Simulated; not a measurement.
This session for an all-electron equation of state of SnAs, space group Fm-3m with the program through its Python package holds a mistake.

Notebook, run cell by cell (the value of a cell's last expression is shown):

In [1]:
```python
import dft as az
from ase.eos import EquationOfState
from ase.units import GPa
import numpy as np
```

In [2]:
```python
XC = "pbesol"
SMEARING = "fermi_dirac"
KGRID = (9, 9, 9)

VECTORS = np.array([
    [0.0, 2.8405, 2.8405],
    [2.8405, 0.0, 2.8405],
    [2.8405, 2.8405, 0.0],
])
SITES = [
    ("Sn", (0.0, 0.0, 0.0)),
    ("As", (0.5, 0.5, 0.5)),
]


def build(cell):
    crystal = az.Crystal(lattice=az.Lattice.of(cell))
    for symbol, position in SITES:
        crystal = crystal.atom(symbol, position)
    return crystal
```

In [3]:
```python
volumes, energies = [], []
for scale in np.linspace(0.92, 1.08, 5):
    cell = VECTORS * scale ** (1 / 3)
    calc = (
        build(cell).calculation()
        .functional(XC)
        .occupations(SMEARING)
        .kpoints(*KGRID)
        .pseudopotentials("all_electron", lapw=True, basis_error=0.001)
    )
    data = calc.run().report()
    volumes.append(abs(np.linalg.det(cell)) / len(SITES))
    energies.append(data["free_energy_ev"] / len(SITES))
    print(f"{scale:.3f} {volumes[-1]:9.4f} A^3/atom {energies[-1]:16.5f} eV/atom  (estimated basis error {1000 * data['lapw_basis_errors']['total_ev_per_atom']:.2f} meV/atom)")
v0, e0, bulk = EquationOfState(volumes, energies, eos="birchmurnaghan").fit()
print(f"V0 = {v0:.4f} A^3/atom, B0 = {bulk / GPa:.1f} GPa")
```
```text
Traceback (most recent call last):
  File "<cell 3>", line 11, in <module>
    data = calc.run().report()
TypeError: 'dict' object is not callable
```

What is wrong, and how is it mended?

The fault: report is a dict, not a method. Mended:

```diff
--- before
+++ after
@@
     )
-    data = calc.run().report()
+    data = calc.run().report
     volumes.append(abs(np.linalg.det(cell)) / len(SITES))
```

Run as a notebook:

(earlier cells as before)

In [3]:
```python
volumes, energies = [], []
for scale in np.linspace(0.92, 1.08, 5):
    cell = VECTORS * scale ** (1 / 3)
    calc = (
        build(cell).calculation()
        .functional(XC)
        .occupations(SMEARING)
        .kpoints(*KGRID)
        .pseudopotentials("all_electron", lapw=True, basis_error=0.001)
    )
    data = calc.run().report
    volumes.append(abs(np.linalg.det(cell)) / len(SITES))
    energies.append(data["free_energy_ev"] / len(SITES))
    print(f"{scale:.3f} {volumes[-1]:9.4f} A^3/atom {energies[-1]:16.5f} eV/atom  (estimated basis error {1000 * data['lapw_basis_errors']['total_ev_per_atom']:.2f} meV/atom)")
v0, e0, bulk = EquationOfState(volumes, energies, eos="birchmurnaghan").fit()
print(f"V0 = {v0:.4f} A^3/atom, B0 = {bulk / GPa:.1f} GPa")
```
```text
0.920   21.0849 A^3/atom    -114747.95284 eV/atom  (estimated basis error 0.33 meV/atom)
0.960   22.0017 A^3/atom    -114747.99345 eV/atom  (estimated basis error 0.33 meV/atom)
1.000   22.9184 A^3/atom    -114748.01128 eV/atom  (estimated basis error 0.33 meV/atom)
1.040   23.8351 A^3/atom    -114748.01082 eV/atom  (estimated basis error 0.33 meV/atom)
1.080   24.7519 A^3/atom    -114747.99577 eV/atom  (estimated basis error 0.33 meV/atom)
V0 = 23.3435 A^3/atom, B0 = 73.0 GPa
```

Reading the output:
- All-electron totals depend on functional, relativistic treatment and basis; only differences at equal settings carry meaning.
- The mesh is modest for a metal, so energies can be off by several to tens of meV an atom and pressures by half a GPa or more; differences at equal mesh fare better.
- Of the deposited cell: the entry's cell lengths or inner coordinates differ somewhat from later room-temperature determinations.
- The structure is a deposited one; some such entries were measured under pressure or heat, so a shift against it needn't be the functional's error alone.
- Wall time of the script: 23 s on 1 thread of Intel(R) Xeon(R) 6975P-C (Granite Rapids), with other jobs on the host, peak memory 0.42 GiB.
